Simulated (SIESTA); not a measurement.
## PbClF (Matlockite) under changes of volume

One of the cells (20.722 Å³/atom); the others are scaled copies at fixed shape and fractional positions:

```
CELL_PARAMETERS angstrom
4.13319 0.00000 0.00000
0.00000 4.13319 0.00000
0.00000 0.00000 7.27788
ATOMIC_POSITIONS crystal
Pb 0.50000 0.00000 0.80000
Pb 0.00000 0.50000 0.20000
Cl 0.50000 0.00000 0.35000
Cl 0.00000 0.50000 0.65000
F 0.50000 0.50000 0.00000
F 0.00000 0.00000 0.00000
```

* Program: SIESTA 5.4.2
* Functional: PBE
* Potentials or basis: PseudoDojo 0.4 standard (PBE files)
* Basis: DZP (energy shift 0.003 Ry; two zetas on semicore shells)
* Grid cutoff: 800 Ry
* Energy shift: 0.003 Ry
* k mesh: 7 × 7 × 4
* Occupations: fermi-dirac, width 0.05 eV
* Spin: no spin polarisation

```tsv
volume (Å³/atom)	energy over the lowest point (meV/atom)	pressure (GPa)	gap on the mesh (eV)	largest force (eV/Å)
19.096	53.03	8.3	3.26	0.980
19.503	34.46	6.4	3.29	0.840
19.909	20.33	4.8	3.30	0.713
20.722	?	?	?	?
21.128	0.46	0.7	3.28	0.373
21.534	0.00	-0.4	3.27	0.280
```

Problem. What does the run at 20.722 Å³/atom give?

Solution. Energy over the lowest point 3.69 meV/atom; pressure 1.9 GPa; gap on the mesh 3.29 eV; largest force 0.464 eV/Å.

Worked out: A Birch-Murnaghan fit of order 3 (a polynomial in V^(-2/3)) to the other rows has its minimum at 21.40 Å³/atom with B0 = V·E''(V) = 55 GPa and B' = 4.8 at fixed shape and positions, which overstates the stiffness. It gives 3.75 meV/atom at 20.722 Å³/atom, against the run's 3.69, and -dE/dV = 1.9 GPa, against 1.9. A parabola through the other rows of the gap, of slope -0.439 eV per unit of ln V there, gives 3.30 eV, against the run's 3.29.

Energies are extrapolated to zero smearing.

Caveats: spin-orbit coupling is left out, which as a rule narrows the gap of such compounds by several tenths of an eV; an odd mesh through Γ misses points on the zone boundary, where band edges often lie; the basis of atomic orbitals isn't converged, which shifts pressures, moduli and gaps.

Time and hardware: 6 timed runs behind this (PBE single point; inputs of 6 atoms) needed 81 s to 1.8 min of wall time each (median 91 s), on one thread of Intel Xeon 6975P-C (Granite Rapids). Launch command of the longest: `siesta < PbClF.fdf > PbClF.out 2>&1`. The hosts were shared with other jobs.
